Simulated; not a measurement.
CuI, DFT, PBEsol, all-electron LAPW, scalar-relativistic, run on 1 thread of AMD EPYC 9R45 96-Core Processor (Zen 5) on a shared host.

The cell comes from COD entry 9008867, which wasn't checked; take it as a given geometry. The listed cell was then made from it by scaling, straining or moving an atom.

Command: `dft run input.yaml --threads 1 --pin off --max-ram 6144MiB --backend cpu --events-out ev --progress --plain --runs-dir out`

```yaml
crystal:
  lattice:
    - [4.3100002207, 0.0, 0.0]
    - [-2.1550001104, 3.7325696814, 0.0]
    - [0.0, 0.0, 6.8773]
  atoms:
    - { symbol: Cu, position: [0.3333333333, 0.6666666667, 0.0] }
    - { symbol: Cu, position: [0.6666666667, 0.3333333333, 0.5] }
    - { symbol: I, position: [0.3333333333, 0.6666666667, 0.385] }
    - { symbol: I, position: [0.6666666667, 0.3333333333, 0.885] }
kpoints:
  mp_grid: { grid: [11, 11, 6] }
  band_path:
    path:
      - [0.0, 0.0, 0.0]
      - [0.5, 0.0, 0.0]
      - [0.3333333333, 0.3333333333, 0.0]
      - [0.0, 0.0, 0.0]
      - [0.0, 0.0, 0.5]
      - [0.5, 0.0, 0.5]
      - [0.3333333333, 0.3333333333, 0.5]
      - [0.0, 0.0, 0.5]
      - [0.5, 0.0, 0.5]
    npoints: 5
scf:
  occupations: { method: fermi_dirac, width: 0.03 }
hamiltonian:
  xc: pbesol
  pseudopotentials: { kind: all_electron, lapw: { basis_error: 0.001 } }
output:
  forces: true
  stress: true
  eigenvalues: true
```

(1) How large is the problem that the program sets up?

(2) About how long does it take, and how much memory does it use?

Answers

(1) 64 irreducible k-points, 1213 plane waves at Γ, 53 bands.

(2) 60 s of wall time for 11 SCF iterations, with a peak of 0.8 GiB. Times on shared machines scatter by tens of per cent.
